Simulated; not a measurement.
**SnAu: what the smearing entropy tells about the Fermi level**

Method: DFT r2SCAN, scalar-relativistic, plane waves, PAW.

```cif
data_structure
_symmetry_space_group_name_H-M 'P 1'
_symmetry_Int_Tables_number 1
_cell_length_a 4.3140
_cell_length_b 4.3140
_cell_length_c 5.5120
_cell_angle_alpha 90.000
_cell_angle_beta 90.000
_cell_angle_gamma 120.000
_cell_volume 88.84
loop_
_atom_site_label
_atom_site_type_symbol
_atom_site_fract_x
_atom_site_fract_y
_atom_site_fract_z
_atom_site_occupancy
Sn1 Sn 0.33333 0.66667 0.25000 1
Sn2 Sn 0.66667 0.33333 0.75000 1
Au1 Au 0.00000 0.00000 0.00000 1
Au2 Au 0.00000 0.00000 0.50000 1
```

The plane-wave cutoff is 500 eV. The Γ-centred k-mesh is 12×12×8 and the spin treatment is unpolarised.

The same metal under several smearings of width σ, on one mesh. F is the free energy, TS the smearing's entropy term for the cell of 4 atoms, and E = F + TS. Gaussian occupations are ½ erfc[(ε − μ)/σ], and N counts both spins. Spin–orbit coupling is left out, which shifts the bands of heavy elements.

| rule | σ (eV) | F − F(narrowest) (meV/atom) | TS (meV/cell) |
| --- | --- | --- | --- |
| Fermi–Dirac | 0.01 | -0.077 | 0.633 |
| Fermi–Dirac | 0.05 | -1.504 | 11.215 |
| Gaussian | 0.01 | 0.000 | 0.118 |
| Gaussian | 0.1 | -0.956 | 7.116 |
| Gaussian | 0.5 | -20.410 | 163.832 |

For a density of states N (both spins) that is flat over the smeared range, TS = Nσ²/2 (Gaussian) and (π²/3)Nσ² (Fermi–Dirac). What N does each run give?

```
       rule  σ (eV) N (states/eV a cell)
Fermi–Dirac    0.01                  1.92
Fermi–Dirac    0.05                  1.36
   Gaussian    0.01                  2.36
   Gaussian     0.1                  1.42
   Gaussian     0.5                  1.31
```

Equal entropy needs σ_Gauss = π√(2/3) σ_FD = 2.57 σ_FD, so a Fermi–Dirac width acts like a Gaussian one 2.57 times as large. At moderate widths N lies between 1.36 and 1.42, nearly constant, so the density of states is smooth near the Fermi level and the mesh resolves it. At the narrowest widths only the few mesh levels within σ of μ count, so N can scatter there.

To second order F = E0 − TS/2 and E = E0 + TS/2. How well does E0 = (E + F)/2 undo the smearing?

```tsv
rule	σ (eV)	F − E0(narrowest) (meV/atom)	(E + F)/2 − E0(narrowest) (meV/atom)
Fermi–Dirac	0.01	-0.09	-0.01
Fermi–Dirac	0.05	-1.52	-0.12
Gaussian	0.01	-0.01	0.00
Gaussian	0.1	-0.97	-0.08
Gaussian	0.5	-20.42	0.05
```

At Fermi–Dirac 0.05 eV the free energy is off by -1.52 meV/atom and the mean by -0.12. What remains is of order σ⁴ plus the mesh error of the narrowest run, which is no exact reference. Forces and stress are derivatives of F, not of E0, so they keep the σ² error.

The entropies describe a metal with a modest density of states at the Fermi level. This fits the usual bonding picture of SnAu, in which the Au 5d shell is filled and lies well below the Fermi level, leaving broad bands of mainly Sn 5p and Au 6s and 6p character to carry the conduction.

The agreement between 1.36 and 1.42 states/eV is weaker evidence for smoothness than it looks, because those two runs sample nearly the same effective energy window. The widest Gaussian, at 1.31, is the more independent check, but it supports only a nearly constant average and could hide fine structure. The rise of N towards narrow widths may be a sampling artefact or a real narrow feature, which a single mesh can't separate.

The error left in the mean energy does not grow steadily with width, as a pure fourth-order term would. This suggests that the offsets at moderate widths come largely from the narrow reference run, and that the small residual at the widest smearing probably owes something to cancellation.

Time and hardware: 5 timed runs behind this (r2SCAN single point; inputs of 4 atoms) took 43 to 49 s of wall time each (median 43 s), on one thread of Arm Neoverse V1 or Intel Xeon Platinum 8259CL (Skylake/Cascade Lake). Launch command: `dft run input.yaml --threads 1 --pin off --max-ram 2560MiB --backend cpu --events-out ev --progress --plain --runs-dir out`. The hosts were shared with other jobs. The program was a development build.
